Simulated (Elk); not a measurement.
# Bands of SmZn

```
CELL_PARAMETERS angstrom
3.62200 0.00000 0.00000
0.00000 3.62200 0.00000
0.00000 0.00000 3.62200
ATOMIC_POSITIONS crystal
Sm 0.00000 0.00000 0.00000
Zn 0.50000 0.50000 0.50000
```

Atoms are numbered in the order listed.

The geometry is COD entry 1527550, unchecked; take it as a test cell.

Semilocal functionals without a Hubbard term describe localised f shells poorly; where the shell is localised, the real material differs.

Runs of this kind can end on a higher state of the open shell or of the magnetic order, so this needn't be the ground state of the method.

No spin–orbit coupling, which matters for the heavy atoms here.

Computed with DFT, PBE, all-electron APW+lo, Dirac cores, scalar-relativistic bands in Elk 11.2.3 with local patches.

Sampling and basis: a Γ-centred 9×9×9 k mesh, Fermi–Dirac smearing of 0.0272 eV, R·Kmax = 8 on the mean sphere radius, lmax = 10, spin-polarised from start moments Sm1 up, ending with a cell moment of 6.03 μB; no run of a second program bears this one out, and levels, gaps and moments can depend on Elk's basis and start.

Points in fractions of the reciprocal vectors of this cell: Γ (0, 0, 0), X (0, 0.5, 0), M (0.5, 0.5, 0), R (0.5, 0.5, 0.5). The path joins them by straight lines in the order Γ–X–M–Γ–R–X–R–M; legs that retrace an earlier one aren't tabulated. Energies are in eV from the Fermi level.

(1) List the spin-down levels at M between -5 and 5 eV.

(2) List the spin-up levels at R between -5 and 5 eV.

(3) List the spin-down levels at Γ between -5 and 5 eV.

(4) What is the band gap?

Results:

(1) -3.87, 0.72, 0.73, 1.32, 3.31, 3.47, 3.50, 3.57, 3.66, 3.67, 3.91, 4.16, 4.17.

(2) -1.97 (×3), -1.69, -0.45, -0.42, -0.39, -0.01, 0.00, 0.03, 0.51.

(3) 0.89 (×2), 3.21, 3.23, 3.25, 3.28, 3.31, 3.34, 3.78.

(4) none: bands cross the Fermi level, a metal.

Cost: the Elk run behind this (2 atoms in its input) took 2.5 min of wall time on one thread (processor not recorded).
